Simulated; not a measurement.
A (001) slab of FeSi2 (P4/mmm (No. 123)), 9 planes, outer planes Si (top) and Si (bottom), with 9 atoms (Fe3Si6) in a surface cell of A = 7.305 Å², as cut from the bulk:

```
CELL_PARAMETERS angstrom
2.70284 0.00000 0.00000
0.00000 2.70284 0.00000
0.00000 0.00000 28.07708
ATOMIC_POSITIONS crystal
Si 0.50000 0.50000 0.26712
Fe 0.00000 0.00000 0.31698
Si 0.50000 0.50000 0.36683
Si 0.50000 0.50000 0.45014
Fe 0.00000 0.00000 0.50000
Si 0.50000 0.50000 0.54986
Si 0.50000 0.50000 0.63317
Fe 0.00000 0.00000 0.68302
Si 0.50000 0.50000 0.73288
```

Computed with DFT PBE, scalar-relativistic, plane waves, PAW. Plane waves to 420 eV, a k mesh through Γ of 13×13×1 on the computed 9-atom cell and Gaussian smearing (0.10 eV); no spin polarisation. The cell repeats along c with a dipole correction in the vacuum.

Against the same 9 atoms in the bulk, the slab as cut lies 2.166 eV higher and the relaxed slab 1.878 eV higher.

(1) Work out the surface energy before and after relaxation.

(2) What is the ideal work of this cut, per area?

Spin polarisation was left out, and a magnetic state may lie lower.

## Answers

(1) The slab has two faces, so γ = (E_slab − N·E_bulk)/(2A), the mean of both. As cut: 2.166/(2 × 7.305) = 0.1483 eV/Å², and 1 eV/Å² = 16.02 J/m², so γ = 2.38 J/m². Relaxed: 1.878/(2 × 7.305) = 0.1285 eV/Å² = 2.06 J/m². Relaxation recovers 13 % of the cost of cutting.

(2) Griffith's ideal work is 2γ: 4.75 J/m² if the new faces stay rigid, 4.12 J/m² if they relax. Other cuts parallel to this plane can cost less. One thickness was run, 9 planes, so γ can still shift with it.

Wall times, where recorded: PBE single point (2 runs, 3 to 9 atoms), 2.8 to 31 s each; PBE cell relaxation (3 atoms), 2.3 min; PBE relaxation (9 atoms), 2.5 min. They ran on one thread (processor not recorded). This isn't a like-for-like benchmark. The program was a development build.
